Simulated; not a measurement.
# TaRu: further runs on the relaxed cell, part 2 of 2

The task, for TaRu: see whether it has a gap, which orbitals make up the states near it and how charge is shared, compare with the cell as listed and measure the bulk modulus from energies at several volumes.

DFT PBE, scalar-relativistic, plane waves, PAW. Earlier steps stand in the parts before.

## 6. The cell scaled to 0.94 of its volume

input.yaml

```yaml
crystal:
  lattice:
    - [2.9939475562, 0.0, 0.0]
    - [0.0, 2.9939475562, 0.0]
    - [0.0, 0.0, 3.3527278185]
  atoms:
    - { symbol: Ta, position: [0.5, 0.5, 0.5] }
    - { symbol: Ru, position: [0.0, 0.0, 0.0] }
basis:
  ecutwfc: 420
kpoints:
  mp_grid: { grid: [14, 14, 12] }
hamiltonian:
  xc: pbe
scf:
  occupations: { method: gaussian, width: 0.1 }
output:
  forces: true
  stress: true
  eigenvalues: true
relax:
  adjacent_minimum: "off"
  f_tol: 0.01
  max_steps: 30
  cell: { stress_tol: 0.1, fix: [volume] }
```

Started as:

```sh
> dft run input.yaml --threads 1 --pin off --max-ram 2560MiB --backend cpu --events-out ev --progress --plain --runs-dir out
```

Output, shortened:

```text
[...]
relax step   2: F+E_penalty+E_count = -15811.46146423 eV  Δ(F+E_penalty+E_count) = -2.636e-9 eV  max|allowed force component| = 3.155e-30 eV/Å  Δτ_max = 0.0000 Å  P = +17.880 GPa  Ω = 30.053 Å³  fix = [volume]  reactions: volume +17.880 GPa  stress off target by 7.75e-2 GPa on what of the [...]
SCF converged after 8 iterations
Free energy (F): -15811.461464 eV
[...]
E sigma→0 (E₀):  -15811.457960 eV
Entropy (-TS):   -0.007009 eV (-3.504 meV/atom)
Fermi energy:    22.690859 eV
[...]
--- Forces (eV/Å), atoms counted from 1 ---
  atom   1  Ta     0.00000000    -0.00000000     0.00000000
  atom   2  Ru    -0.00000000     0.00000000     0.00000000
[...]
--- Stress (GPa, compression-positive) ---
       17.918302       0.000000       0.000000
        0.000000      17.918302       0.000000
        0.000000       0.000000      17.802125
  P = ⅓ Tr σ = 17.8796 GPa (178.796 kbar)
--- Band table (eV; the first three rows and the last of 252) ---
  k-point 0: bands = ["-50.2744", "-45.5558", "-20.3010", "-20.2334", "-20.2334", "-12.0123", "-11.8427", "-11.8427", "13.8108", "16.4481", "16.7071", "20.1965", "20.1965", "21.1783", "23.1068", "24.6546", "27.3537", "27.4786", "27.4786"]
[...]
--- Relaxed structure (1 steps of the walk, 1 accepted, 1 SCFs on fresh bases) ---
  F+E_penalty+E_count = -15811.46146423 eV   max|allowed force component| = 3.155e-30 eV/Å   (the final SCF, on the basis selected at the relaxed cell)
  cell:  # Å, volume = 30.0529 Å³
    - [2.9939475562, 0.0, 0.0]
    - [0.0, 2.9939475562, 0.0]
    - [0.0, 0.0, 3.3527278185]
  atoms:
    - { symbol: Ta, position: [0.5, 0.5, 0.49999999999999994] }
    - { symbol: Ru, position: [0.0, 0.0, 0.0] }
```

It took 10 s on 1 thread of Intel Xeon 6975P-C (Granite Rapids), shared host; peak memory 0.47 GiB.

## 7. Volume × 1.06

input.yaml: that of step 6 with these lines changed.

```diff
@@ -2,5 +2,5 @@
   lattice:
-    - [2.9939475562, 0.0, 0.0]
-    - [0.0, 2.9939475562, 0.0]
-    - [0.0, 0.0, 3.3527278185]
+    - [3.1162827757, 0.0, 0.0]
+    - [0.0, 3.1162827757, 0.0]
+    - [0.0, 0.0, 3.4897231018]
   atoms:
```

Started as:

```sh
> dft run input.yaml --threads 1 --pin off --max-ram 2560MiB --backend cpu --events-out ev --progress --plain --runs-dir out
```

Output, shortened:

```text
[...]
relax step   4: F+E_penalty+E_count = -15811.48089639 eV  Δ(F+E_penalty+E_count) = +1.464e-7 eV  max|allowed force component| = 5.049e-29 eV/Å  Δτ_max = 0.0000 Å  P = -12.979 GPa  Ω = 33.889 Å³  fix = [volume]  reactions: volume -12.979 GPa  stress off target by 4.44e-4 GPa on what of the [...]
SCF converged after 7 iterations
Free energy (F): -15811.480896 eV
[...]
E sigma→0 (E₀):  -15811.476219 eV
Entropy (-TS):   -0.009356 eV (-4.678 meV/atom)
Fermi energy:    19.714788 eV
[...]
--- Forces (eV/Å), atoms counted from 1 ---
  atom   1  Ta     0.00000000    -0.00000000     0.00000000
  atom   2  Ru     0.00000000     0.00000000     0.00000000
[...]
--- Stress (GPa, compression-positive) ---
      -12.979070       0.000000       0.000000
        0.000000     -12.979070       0.000000
        0.000000       0.000000     -12.978404
  P = ⅓ Tr σ = -12.9788 GPa (-129.788 kbar)
--- Band table (eV; the first three rows and the last of 252) ---
  k-point 0: bands = ["-53.0820", "-48.8151", "-23.0528", "-23.0372", "-23.0372", "-15.2182", "-15.0952", "-15.0952", "11.4623", "14.4506", "14.6624", "17.6005", "17.6005", "18.4256", "20.1107", "21.4186", "23.6938", "23.7862", "23.7862"]
[...]
--- Relaxed structure (3 steps of the walk, 2 accepted, 1 SCFs on fresh bases) ---
  F+E_penalty+E_count = -15811.48089639 eV   max|allowed force component| = 5.049e-29 eV/Å   (the final SCF, on the basis selected at the relaxed cell)
  cell:  # Å, volume = 33.8895 Å³
    - [3.114871921390618, 0.0, 0.0]
    - [0.0, 3.114871921390618, 0.0]
    - [0.0, 0.0, 3.49288509755904]
  atoms:
    - { symbol: Ta, position: [0.49999999999999994, 0.49999999999999994, 0.49999999999999994] }
    - { symbol: Ru, position: [4.3913073044528596e-49, -4.3913073044528596e-49, 0.0] }
```

Wall time 19 s (1 thread of Intel Xeon 6975P-C (Granite Rapids), shared host); peak memory 0.48 GiB.

## 8. Point at V/V0 = 0.91

input.yaml: that of step 7 with these lines changed.

```diff
@@ -2,5 +2,5 @@
   lattice:
-    - [3.1162827757, 0.0, 0.0]
-    - [0.0, 3.1162827757, 0.0]
-    - [0.0, 0.0, 3.4897231018]
+    - [2.9617520765, 0.0, 0.0]
+    - [0.0, 2.9617520765, 0.0]
+    - [0.0, 0.0, 3.3166741875]
   atoms:
```

Started as:

```sh
> dft run input.yaml --threads 1 --pin off --max-ram 2560MiB --backend cpu --events-out ev --progress --plain --runs-dir out
```

Output, shortened:

```text
Warning: RAYON_NUM_THREADS=1 ignored (pool sized by the plan → 1); use --threads N
[...]
[... 4 set-up lines as earlier in the session ...]
[...]
Crystal: 2 atoms, lattice volume = 29.094 Å³
Basis set: ecut = 420 eV, 559 PW (Γ), exchange–correlation on 40×40×48 points (8 copies of the dense FFT grid, shifted against one another)
Bands: 19, of which v1, the nominal top of the filled ones, is band 15 counted from 1 (14 counted from 0)
[... 2 set-up lines as earlier in the session ...]
k-points: 252 of 2352
[...]
SCF iter   1: F=—  HF=-15811.323366 eV  |F-HF|=—  |Δ(HF+E_count)|=         —  Δρ=5.53e-3  dr2=1.13e-2  ethr=1.77e-3  ⟨swp⟩=5.1  Hψ=20832  notcnv=0
[...]
  atom   2  Ru    -0.00000000    -0.00000000     0.00000000
[...]
--- Stress (GPa, compression-positive) ---
       29.233936       0.000000       0.000000
        0.000000      29.233936       0.000000
        0.000000       0.000000      29.234051
  P = ⅓ Tr σ = 29.2340 GPa (292.340 kbar)
--- Band table (eV; the first three rows and the last of 252) ---
  k-point 0: bands = ["-49.4654", "-44.6263", "-19.5095", "-19.4256", "-19.4256", "-11.0973", "-10.9124", "-10.9124", "14.5074", "17.0181", "17.2899", "20.9433", "20.9433", "21.9687", "23.9699", "25.5855", "28.4099", "28.5447", "28.5447"]
[...]
--- Relaxed structure (3 steps of the walk, 2 accepted, 1 SCFs on fresh bases) ---
  F+E_penalty+E_count = -15811.32136229 eV   max|allowed force component| = 1.440e-29 eV/Å   (the final SCF, on the basis selected at the relaxed cell)
  cell:  # Å, volume = 29.0938 Å³
    - [2.9623943604977105, 0.0, 0.0]
    - [0.0, 2.9623943604977105, 0.0]
    - [0.0, 0.0, 3.3152361508546044]
  atoms:
    - { symbol: Ta, position: [0.5, 0.5, 0.5] }
    - { symbol: Ru, position: [-1.4785362136691505e-47, -1.848170267086438e-48, 0.0] }
```

Wall time 22 s (1 thread of Intel Xeon 6975P-C (Granite Rapids), shared host); peak memory 0.46 GiB.

Step by step:

```csv
step,energy from step 1 (eV/cell),largest force component (eV/Å),pressure (GPa),volume (Å³)
1,0.0000,0.0000,29.23,29.09
2,0.0000,0.0000,29.23,29.09
3,0.0000,0.0000,29.23,29.09
4,0.0000,0.0000,29.23,29.09
```

Step 1 is the start. Step 4 repeats the geometry before it on a plane-wave basis chosen anew for that cell, so its energy need not be comparable with the rows above. Step 2 was tried and not accepted.

|  | before | after | change |
| --- | --- | --- | --- |
| a (Å) | 2.962 | 2.962 | 0.0 % |
| b (Å) | 2.962 | 2.962 | 0.0 % |
| c (Å) | 3.317 | 3.315 | 0.0 % |
| volume (Å³/atom) | 14.55 | 14.55 | 0.0 % |
| shortest distance (Å) | 2.671 | 2.671 | 0.0 % |
| space group (0.01 Å) | P4/mmm | P4/mmm | same |

The run keeps the 16 symmetry operations of the start, so it could not have lowered the symmetry.

## 9. Point at V/V0 = 1.10

input.yaml: that of step 8 with these lines changed.

```diff
@@ -2,5 +2,5 @@
   lattice:
-    - [2.9617520765, 0.0, 0.0]
-    - [0.0, 2.9617520765, 0.0]
-    - [0.0, 0.0, 3.3166741875]
+    - [3.1535699394, 0.0, 0.0]
+    - [0.0, 3.1535699394, 0.0]
+    - [0.0, 0.0, 3.5362794117]
   atoms:
```

Started as:

```sh
> dft run input.yaml --threads 1 --pin off --max-ram 2560MiB --backend cpu --events-out ev --progress --plain --runs-dir out
```

Output, shortened:

```text
Warning: RAYON_NUM_THREADS=1 ignored (pool sized by the plan → 1); use --threads N
[...]
[... 4 set-up lines as earlier in the session ...]
[...]
Crystal: 2 atoms, lattice volume = 35.168 Å³
Basis set: ecut = 420 eV, 675 PW (Γ), exchange–correlation on 48×48×48 points (8 copies of the dense FFT grid, shifted against one another)
Bands: 19, of which v1, the nominal top of the filled ones, is band 15 counted from 1 (14 counted from 0)
[... 1 set-up line as earlier in the session ...]
Space group: P4/mmm (ITA 123), of the structure as read, at distance tolerance 3.3e-5 Å
k-points: 252 of 2352
[...]
SCF iter   1: F=—  HF=-15811.350520 eV  |F-HF|=—  |Δ(HF+E_count)|=         —  Δρ=6.01e-3  dr2=1.64e-2  ethr=1.77e-3  ⟨swp⟩=4.9  Hψ=19659  notcnv=0
[...]
       -0.000000     -19.571828      -0.000000
        0.000000      -0.000000     -19.571521
  P = ⅓ Tr σ = -19.5717 GPa (-195.717 kbar)
--- Band table (eV; the first three rows and the last of 252) ---
  k-point 0: bands = ["-53.8882", "-49.7607", "-23.8463", "-23.8419", "-23.8419", "-16.1484", "-16.0366", "-16.0366", "10.8053", "13.8687", "14.0688", "16.8515", "16.8515", "17.6367", "19.2421", "20.4879", "22.6427", "22.7272", "22.7272"]
[...]
--- Relaxed structure (3 steps of the walk, 2 accepted, 1 SCFs on fresh bases) ---
  F+E_penalty+E_count = -15811.35003212 eV   max|allowed force component| = 1.371e-29 eV/Å   (the final SCF, on the basis selected at the relaxed cell)
  cell:  # Å, volume = 35.1683 Å³
    - [3.152522422672796, 3.707567895153053e-34, -4.634459868941316e-34]
    - [3.707567895153053e-34, 3.152522422672796, 1.8537839475765265e-34]
    - [-5.196886491759617e-34, 2.078754596703847e-34, 3.538629864303561]
  atoms:
    - { symbol: Ta, position: [0.5, 0.5, 0.5000000000000001] }
    - { symbol: Ru, position: [-2.777206648442505e-47, -4.6816763546921983e-97, -5.882036360306169e-47] }
```

It took 24 s on 1 thread of Intel Xeon 6975P-C (Granite Rapids), shared host; peak memory 0.48 GiB.

Step by step:

| step | E - E(step 1) (eV/cell) | largest force component (eV/Å) | pressure (GPa) | volume (Å³) |
| --- | --- | --- | --- | --- |
| 1 | 0.0000 | 0.0000 | -19.57 | 35.17 |
| 2 | 0.0000 | 0.0000 | -19.57 | 35.17 |
| 3 | 0.0000 | 0.0000 | -19.57 | 35.17 |
| 4 | 0.0000 | 0.0000 | -19.57 | 35.17 |

Step 1 is the start. Step 4 repeats the geometry before it on a plane-wave basis chosen anew for that cell, so its energy need not be comparable with the rows above. Step 2 was tried and not accepted.

|  | before | after | change |
| --- | --- | --- | --- |
| a (Å) | 3.154 | 3.153 | 0.0 % |
| b (Å) | 3.154 | 3.153 | 0.0 % |
| c (Å) | 3.536 | 3.539 | +0.1 % |
| volume (Å³/atom) | 17.58 | 17.58 | 0.0 % |
| shortest distance (Å) | 2.846 | 2.846 | 0.0 % |
| space group (0.01 Å) | P4/mmm | P4/mmm | same |

Forces and stress were held to the start's 16 operations: a distortion of lower symmetry was not tested.

## 10. The cell scaled to 0.88 of its volume

input.yaml: that of step 9 with these lines changed.

```diff
@@ -2,5 +2,5 @@
   lattice:
-    - [3.1535699394, 0.0, 0.0]
-    - [0.0, 3.1535699394, 0.0]
-    - [0.0, 0.0, 3.5362794117]
+    - [2.9294761429, 0.0, 0.0]
+    - [0.0, 2.9294761429, 0.0]
+    - [0.0, 0.0, 3.2783971444]
   atoms:
```

Started as:

```sh
> dft run input.yaml --threads 1 --pin off --max-ram 2560MiB --backend cpu --events-out ev --progress --plain --runs-dir out
```

Output, shortened:

```text
[...]
relax step   2: F+E_penalty+E_count = -15811.10747494 eV  Δ(F+E_penalty+E_count) = -3.147e-10 eV  max|allowed force component| = 8.677e-30 eV/Å  Δτ_max = 0.0000 Å  P = +42.583 GPa  Ω = 28.135 Å³  fix = [volume]  reactions: volume +42.583 GPa  stress off target by 6.93e-2 GPa on what of [...]
SCF converged after 7 iterations
Free energy (F): -15811.107475 eV
[...]
E sigma→0 (E₀):  -15811.104121 eV
Entropy (-TS):   -0.006707 eV (-3.354 meV/atom)
Fermi energy:    24.473488 eV
[...]
--- Forces (eV/Å), atoms counted from 1 ---
  atom   1  Ta     0.00000000     0.00000000     0.00000000
  atom   2  Ru    -0.00000000    -0.00000000     0.00000000
[...]
--- Stress (GPa, compression-positive) ---
       42.617139       0.000000       0.000000
        0.000000      42.617139       0.000000
        0.000000       0.000000      42.513256
  P = ⅓ Tr σ = 42.5825 GPa (425.825 kbar)
--- Band table (eV; the first three rows and the last of 252) ---
  k-point 0: bands = ["-48.6056", "-43.6442", "-18.6703", "-18.5661", "-18.5661", "-10.1298", "-9.9271", "-9.9271", "15.2579", "17.6206", "17.9079", "21.7358", "21.7358", "22.8140", "24.8796", "26.5764", "29.5330", "29.6794", "29.6794"]
[...]
--- Relaxed structure (1 steps of the walk, 1 accepted, 1 SCFs on fresh bases) ---
  F+E_penalty+E_count = -15811.10747494 eV   max|allowed force component| = 8.677e-30 eV/Å   (the final SCF, on the basis selected at the relaxed cell)
  cell:  # Å, volume = 28.1346 Å³
    - [2.9294761429, 0.0, 0.0]
    - [0.0, 2.9294761429, 0.0]
    - [0.0, 0.0, 3.2783971444]
  atoms:
    - { symbol: Ta, position: [0.49999999999999994, 0.49999999999999994, 0.49999999999999994] }
    - { symbol: Ru, position: [0.0, 0.0, 0.0] }
```

Run time: 9.9 s. Hardware: 1 thread of Intel Xeon 6975P-C (Granite Rapids), shared host; peak memory 0.46 GiB.

## 11. Fit of the equation of state

| volume (Å³/atom) | energy above the lowest point (meV/atom) | pressure (GPa) | gap on the mesh (eV) |
| --- | --- | --- | --- |
| 14.067 | 227.3 | 42.58 | 0.00 |
| 14.547 | 120.3 | 29.23 | 0.00 |
| 15.026 | 50.3 | 17.88 | 0.00 |
| 15.506 | 11.8 | 8.22 | 0.00 |
| 15.986 | 0.0 | 0.00 | 0.00 |
| 16.465 | 10.9 | -7.01 | 0.00 |
| 16.945 | 41.2 | -12.98 | 0.00 |
| 17.584 | 106.8 | -19.57 | 0.00 |

## 12. Results

What follows sums up all 2 parts.

```
                     quantity                                                           value
                          gap                                                    none (metal)
    states at the Fermi level                                            2.06 per eV per cell
                Bader charges                                            Ta +1.10, Ru -1.10 e
                  listed cell  2.2 meV/atom above the relaxed cell, 3.1 GPa, gap none (metal)
equilibrium volume of the fit                                                   15.98 Å³/atom
                 bulk modulus                                                         253 GPa
      its pressure derivative                                                             4.3
```

**Reading.** It comes out metallic. Of the projected weight within 0.25 eV of the Fermi level, the largest part is Ta 5d (54 %) and Ru 4d (41 %). Charge transfer between the atoms is strong (Bader charges up to 1.1 e). The listed cell costs 2.2 meV/atom and carries a pressure of 3.1 GPa at this level. The fit puts the minimum at 15.98 Å³/atom with B = 253 GPa and B' = 4.3. These runs have no spin-orbit coupling; with Ta it would split and shift bands.
